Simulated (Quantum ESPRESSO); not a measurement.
HfPbO3 under changes of volume

One of the cells (14.351 Å³/atom); the others are scaled copies at fixed shape and fractional positions:

```xyz
5
Lattice="4.1555 0.0000 0.0000 0.0000 4.1555 0.0000 0.0000 0.0000 4.1555" Properties=species:S:1:pos:R:3 pbc="T T T"
Pb    0.0000    0.0000    0.0000
Hf    2.0777    2.0777    2.0777
O     2.0777    2.0777    0.0000
O     2.0777    0.0000    2.0777
O     0.0000    2.0777    2.0777
```

The cell comes from a database or a generator and needn't be the stable form of this composition.

| Quantity | Value |
| --- | --- |
| Program | Quantum ESPRESSO 7.5 |
| Functional | LDA |
| Potentials or basis | GBRV 1.5 LDA |
| Cutoff | 612 eV |
| Density cutoff | 4898 eV |
| k mesh | 7 × 7 × 7 |
| Occupations | fermi-dirac, width 0.05 eV |
| Spin | no spin polarisation |

| volume (Å³/atom) | energy over the lowest point (meV/atom) | pressure (GPa) | gap on the mesh (eV) |
| --- | --- | --- | --- |
| 13.490 | 0.00 | 1.1 | 2.81 |
| 13.777 | 1.22 | -2.9 | 2.74 |
| 14.064 | 9.17 | -6.5 | 2.66 |
| 14.351 | 23.17 | -9.6 | 2.59 |
| 14.638 | ? | ? | ? |
| 14.925 | 66.67 | -15.0 | 2.45 |
| 15.212 | 95.10 | -17.2 | 2.39 |

What does the run at 14.638 Å³/atom give?

Energy over the lowest point 42.55 meV/atom; pressure -12.4 GPa; gap on the mesh 2.52 eV.

Worked out: A Birch-Murnaghan fit of order 3 (a polynomial in V^(-2/3)) to the other rows has its minimum at 13.58 Å³/atom with B0 = V·E''(V) = 192 GPa and B' = 4.4. It gives 42.52 meV/atom at 14.638 Å³/atom, against the run's 42.55, and -dE/dV = -12.2 GPa, against -12.4. A straight line through the other rows of the gap, of slope -3.53 eV per unit of ln V, gives 2.52 eV, against the run's 2.52.

Energies are extrapolated to zero smearing.

Caveats: spin-orbit coupling is left out, which as a rule narrows the gap of such compounds by several tenths of an eV; an odd mesh through Γ misses points on the zone boundary, where band edges often lie.

Timing: 7 timed runs behind this (LDA single point; inputs of 5 atoms) took 22 to 24 s of wall time each (median 23 s), on 2 MPI ranks of Arm Neoverse V2. Launch command: `OMP_NUM_THREADS=1 mpirun -n 2 pw.x -nk 2 -in pw.in > pw.out`. The hosts were shared, so the times are rough.
